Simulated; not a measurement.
**Sensitivity of the gradients in V2O5 to the input**

Cell: a refined structure from the COD, taken as it stands.

```cif
data_structure
_symmetry_space_group_name_H-M 'P 1'
_symmetry_Int_Tables_number 1
_cell_length_a 6.2846
_cell_length_b 3.5718
_cell_length_c 7.1140
_cell_angle_alpha 90.000
_cell_angle_beta 90.069
_cell_angle_gamma 90.000
_cell_volume 159.69
loop_
_atom_site_label
_atom_site_type_symbol
_atom_site_fract_x
_atom_site_fract_y
_atom_site_fract_z
_atom_site_occupancy
V1 V 0.81030 0.75000 0.09980 1
V2 V 0.18970 0.25000 0.90020 1
V3 V 0.25570 0.75000 0.27730 1
V4 V 0.74430 0.25000 0.72270 1
O5 O 0.43740 0.25000 0.82410 1
O6 O 0.56260 0.75000 0.17590 1
O7 O 0.14640 0.75000 0.96930 1
O8 O 0.85360 0.25000 0.03070 1
O9 O 0.32480 0.75000 0.49140 1
O10 O 0.67520 0.25000 0.50860 1
O11 O 0.95760 0.75000 0.30120 1
O12 O 0.04240 0.25000 0.69880 1
O13 O 0.26270 0.25000 0.19920 1
O14 O 0.73730 0.75000 0.80080 1
```

Atom numbers follow the list; atoms alike are taken as one site, whose name carries the number of the first.

Reference run. The numbers come from a DFT calculation (PBE, plane waves and PAW (field gradients read without the response of the frozen cores, which leaves them typically 4 to 6 % off), scalar-relativistic, 420 eV cutoff, Γ-centred 4×6×3 k-points, Fermi–Dirac smearing 0.02 eV).

(1) The input is changed as follows: `basis.ecutwfc`: not typed → 29.4 Ry. What happens to V_zz (10²¹ V/m²) and η?

Answers

(1) 

```json
{"site": "V1", "atom": "1", "V_zz reference": "3.07", "η reference": "0.74", "V_zz changed": "3.05", "η changed": "0.76"}
{"site": "V3", "atom": "3", "V_zz reference": "5.79", "η reference": "0.43", "V_zz changed": "5.78", "η changed": "0.44"}
{"site": "O5", "atom": "5", "V_zz reference": "-2.53", "η reference": "0.63", "V_zz changed": "-2.52", "η changed": "0.63"}
{"site": "O7", "atom": "7", "V_zz reference": "5.29", "η reference": "0.21", "V_zz changed": "5.28", "η changed": "0.21"}
{"site": "O9", "atom": "9", "V_zz reference": "-3.62", "η reference": "0.41", "V_zz changed": "-3.62", "η changed": "0.41"}
{"site": "O11", "atom": "11", "V_zz reference": "-2.85", "η reference": "0.13", "V_zz changed": "-2.85", "η changed": "0.13"}
{"site": "O13", "atom": "13", "V_zz reference": "3.29", "η reference": "0.47", "V_zz changed": "3.28", "η changed": "0.47"}
```

No V_zz moves by more than 0.02. In per cent, |V_zz| changes by -1 to 0 on V, 0 on O (all sites that start above 0.5). SCF iterations: 12 and 12. New warnings: cutoff below recommended. In the changed run the cutoff of 400 eV lies below the one recommended for these PAW files, yet the gradients stay close to the reference.

On the reference run: The largest force is 1.2 eV/Å, so the atoms aren't at the calculated equilibrium and relaxing them would move these values.

Of two timed runs behind this (inputs of 14 atoms), the shorter took 24 s of wall time and the longer 26 s, on one thread of Intel Xeon Platinum 8259CL (Skylake/Cascade Lake). Launch command: `dft run input.yaml --threads 1 --pin off --max-ram 3072MiB --backend cpu --events-out ev --progress --plain --runs-dir out`. The hosts were shared, so the times are rough. The program was a development build.
